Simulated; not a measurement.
The system is NbRh.

```
CELL_PARAMETERS angstrom
2.84200 0.00000 0.00000
0.00000 2.84200 0.00000
0.00000 0.00000 3.80900
ATOMIC_POSITIONS crystal
Rh 0.50000 0.50000 0.50000
Nb 0.00000 0.00000 0.00000
```

```yaml
Program: an electronic-structure code
Task: single point
Functional: PBE
Potentials_or_basis: built-in PAW
Cutoff: "420 eV (not typed: the program's choice for these potentials)"
k_mesh: 9 × 9 × 7
Occupations: fermi-dirac, width 0.05 eV
Spin: no spin polarisation
```

On this cell: pressure 7.3 GPa; largest force under 0.003 eV/Å; band gap on the k mesh none (metal or under the smearing width).

The same run follows on a disturbed copy (atoms moved at random, drawn with an rms of 0.05 Å):

```
Rh Nb
1.0
     2.84200    0.00000    0.00000
     0.00000    2.84200    0.00000
     0.00000    0.00000    3.80900
Rh Nb
1 1
Direct
  0.49796 0.49400 0.50008
  0.99886 0.01433 0.98273
```

What changes?

The energy (extrapolated to zero smearing) moves by +13.3 meV/atom; pressure 7.9 GPa; largest force 0.644 eV/Å; band gap on the k mesh none (metal or under the smearing width).

Forces in eV/Å, atoms in the order of the input:
```
Rh   0.012  0.270 -0.585
Nb  -0.012 -0.270  0.585
```

Stress tensor (GPa, compression positive):
```
 6.76  0.00 -0.02
 0.00  6.64 -0.56
-0.02 -0.56 10.24
```

Time and hardware: of two timed runs behind this (PBE single point; inputs of 2 atoms), the shorter needed 2.2 s of wall time and the longer 8.8 s, on 2 threads of Intel Xeon at 2.7 GHz. Launch command: `dft run input.yaml --threads 2 --pin off --max-ram 5120MiB --backend cpu --events-out ev --progress --plain --runs-dir out`. The hosts were shared, and the program was a development build.
